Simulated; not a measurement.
## LaAs₂: the change of energy above given cell and pressure with volume ratio

All results are calculated. Plane-wave density functional theory, PAW datasets, Gaussian smearing 0.05 eV: equation of state, the given cell scaled in volume with shape and atoms relaxed at each volume.

The cell before it is scaled or strained (space group P2_1/c, No. 14):
```
LaAs2
1.0
      4.2491     0.0000    -0.0151
      0.0000     6.9729     0.0000
     -3.1025     0.0000    10.3160
As La
8 4
Direct
  0.46470 0.35020 0.17230
  0.53530 0.85020 0.32770
  0.53530 0.64980 0.82770
  0.46470 0.14980 0.67230
  0.27870 0.62290 0.44980
  0.72130 0.12290 0.05020
  0.72130 0.37710 0.55020
  0.27870 0.87710 0.94980
  0.90960 0.68330 0.13810
  0.09040 0.18330 0.36190
  0.09040 0.31670 0.86190
  0.90960 0.81670 0.63810
```

Settings of every row: paw set soft_2; functional PBE; spin treatment none; moment partition spheres; spin axis none; wave cutoff 420 eV; k mesh 6x4x4; symmetry use detected.

Atom hubbard u: 0 on all atoms.

Limits: the cell comes from a prototype or a list of computed structures and needn't be the stable phase.

```csv
row,volume ratio,V (Å³/atom),energy above given cell (meV per atom),pressure (GPa)
1,0.945,24.044,15.8,3.788
2,0.96,24.426,8.14,2.656
3,0.98,24.935,1.95,1.264
4,1,25.444,0,-0.002
5,1.02,25.953,?,?
6,1.04,26.461,7.21,-2.183
7,1.07,27.225,20.88,-3.527
8,1.1,27.988,40.38,-4.64
```

Question: what energy above given cell and pressure should row 5 give?

Worked fit of energy above given cell. Take u = (V_r/V)^(2/3) − 1 with V_r = 25.444 Å³ an atom, which is twice the finite (Eulerian) strain; such expansions in the strain, on which the Birch-Murnaghan equation of state is built, carry the rest volume and the bulk modulus. The shown rows have u = 0.03845, 0.0276, 0.01356, 0, -0.02579, -0.0441, -0.06155. Least squares give energy above given cell = 0.023 − 3.97 × u + 10711 × u² + 1959 × u³ meV per atom; a parabola predicts inner rows, each left out in turn, worse (root mean square 0.079 against 0.031 meV per atom). The rows lie off it by -0.02, 0.03, 0.01, -0.02, -0.01, 0.02, -0.01. Its lowest point lies at u = 0.0002, or V = 25.44 Å³ an atom, and the curvature there gives the bulk modulus with shape and atoms relaxed, B = (4/9)(1 + u)² E″(u)/V = 60 GPa. The withheld row has u = -0.01312, so the fit gives 0.023 − 3.97 × (-0.01312) + 10711 × (-0.01312)² + 1959 × (-0.01312)³ = 1.91 meV per atom.

The calculation gave 1.88 meV per atom. The fit lies 0.03 meV per atom (1.6 % of the value, 0.074 % of the column's range) above it; its largest miss of a shown row is 0.03 meV per atom.

Worked fit of pressure. Take u = (V_r/V)^(2/3) − 1 with V_r = 25.444 Å³ an atom, which is twice the finite (Eulerian) strain; such expansions in the strain, on which the Birch-Murnaghan equation of state is built, carry the rest volume and the bulk modulus. The shown rows have u = 0.03845, 0.0276, 0.01356, 0, -0.02579, -0.0441, -0.06155. Least squares give pressure = −0.0034 + 90.495 × u + 224.25 × u² − 359.5 × u³ GPa; a parabola predicts inner rows, each left out in turn, worse (root mean square 0.013 against 0.0018 GPa). The rows lie off it by 0.001, -0.002, 0.000, 0.001, -0.001, 0.000, 0.000. The pressure vanishes at u = 0.0000, or V = 25.44 Å³ an atom, and there the bulk modulus with shape and atoms relaxed is B = −V dP/dV = (2/3)(1 + u) dP/du = 60.3 GPa. The withheld row has u = -0.01312, so the fit gives −0.0034 + 90.495 × (-0.01312) + 224.25 × (-0.01312)² − 359.5 × (-0.01312)³ = -1.151 GPa.

The calculation gave -1.157 GPa. The fit lies 0.006 GPa (0.071 % of the column's range) above it; its largest miss of a shown row is 0.002 GPa.

Wall times with 12 atoms in the input, where recorded: PBE fixed-volume relaxation (7 runs), 84 s to 1.8 min each; PBE single point, 2.1 min. They ran on 4 threads of Arm Neoverse V2. Launch command: `dft run input.yaml --threads 4 --pin off --max-ram 8192MiB --backend cpu --events-out ev --progress --plain --runs-dir out`. Each time covers all that its run computed. The hosts were shared, so the times are rough. The program was a development build.
